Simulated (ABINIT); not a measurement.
PbI2:

```
CELL_PARAMETERS angstrom
4.55500 0.00000 0.00000
-2.27750 3.94475 0.00000
0.00000 0.00000 6.97700
ATOMIC_POSITIONS crystal
Pb 0.00000 0.00000 0.00000
I 0.66667 0.33333 0.73500
I 0.33333 0.66667 0.26500
```

Base run:

- Program: ABINIT 10.8.3 (patched build)
- Functional: PBE
- Potentials or basis: JTH PAW PBE v2.0
- Cutoff: 599 eV
- k mesh: 7 × 7 × 4
- Occupations: fermi-dirac, width 0.05 eV
- Spin: no spin polarisation

Its results: band gap on the k mesh 2.22 eV, direct; pressure 1.8 GPa; largest force 0.179 eV/Å.

Task: The run is repeated on the same cell with these changes: functional from PBE to r2SCAN; cutoff from 599 eV to 707 eV; fine-grid cutoff from 1197.3 eV to 1306.15 eV. What comes out?

Result: Band gap on the k mesh 2.62 eV, direct; pressure 1.2 GPa; largest force 0.133 eV/Å.

Caveats: spin-orbit coupling is left out, which as a rule narrows the gap of such compounds by several tenths of an eV; this functional lacks dispersion, which binds the layers, so the pressure and a relaxed spacing across them are unreliable (some runs); the PAW data sets were made with another functional, which shifts forces and pressure a little (some runs).

Wall times with 3 atoms in the input: PBE band structure, 68 s; r2SCAN band structure, 4.2 min. They ran on 4 MPI ranks of Arm Neoverse V2. Launch command: `mpirun --bind-to none -np 4 abinit run.abi > log 2>&1`. The times give a sense of scale, and aren't a controlled comparison. The hosts were shared with other jobs.
